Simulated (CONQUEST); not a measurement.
Crystal: MnAu.

```
Au Mn
1.0
     3.20776    0.00000    0.00000
     0.00000    3.20776    0.00000
     0.00000    0.00000    3.20776
Au Mn
1 1
Direct
  0.00000 0.00000 0.00000
  0.50000 0.50000 0.50000
```

The cell comes from a database or a generator and needn't be the stable form of this composition.

```yaml
Program: CONQUEST 1.3
Task: single point
Functional: PBE
Potentials_or_basis: PseudoDojo NC PBE, DZP, grid cutoff 150 Ha
k_mesh: 8 × 8 × 8
Occupations: fermi-dirac, width 0.05 eV
Spin: collinear spin, ferromagnetic start
Starting_moments: "[0.0, 4.0] μB"
```

On this cell: pressure 2.3 GPa; largest force zero by symmetry; net moment 4.13 μB per cell; site moments Au -0.14; Mn +4.27 μB; band gap on the k mesh none (metal or under the smearing width).

The same run follows on a disturbed copy (atoms moved at random, drawn with an rms of 0.05 Å):

```
CELL_PARAMETERS angstrom
3.20776 0.00000 0.00000
0.00000 3.20776 0.00000
0.00000 0.00000 3.20776
ATOMIC_POSITIONS crystal
Au 0.97845 0.99638 0.00064
Mn 0.49863 0.51444 0.49955
```

Task: What does the disturbed cell give?

Result: The energy (extrapolated to zero smearing) moves by +9.0 meV/atom; pressure 2.7 GPa; largest force 0.425 eV/Å; net moment 4.13 μB per cell; site moments Au -0.14; Mn +4.27 μB; band gap on the k mesh none (metal or under the smearing width).

Forces on the atoms (eV/Å):
```
Au   0.321  0.277 -0.016
Mn  -0.312 -0.281  0.017
```

Stress tensor (GPa, compression positive):
```
 2.57  0.34 -0.02
 0.34  2.83 -0.02
-0.02 -0.02  2.83
```

Caveats: moments can come out somewhat high in this basis; the basis of atomic orbitals isn't converged, which shifts pressures, moduli and gaps.

Timing: of two timed runs behind this (PBE single point), the shorter took 2.5 min of wall time and the longer 2.8 min, on one thread of AMD EPYC 9B14 (Zen 4). Launch command: `OMP_NUM_THREADS=1 Conquest`. The hosts were shared, so the times are rough.
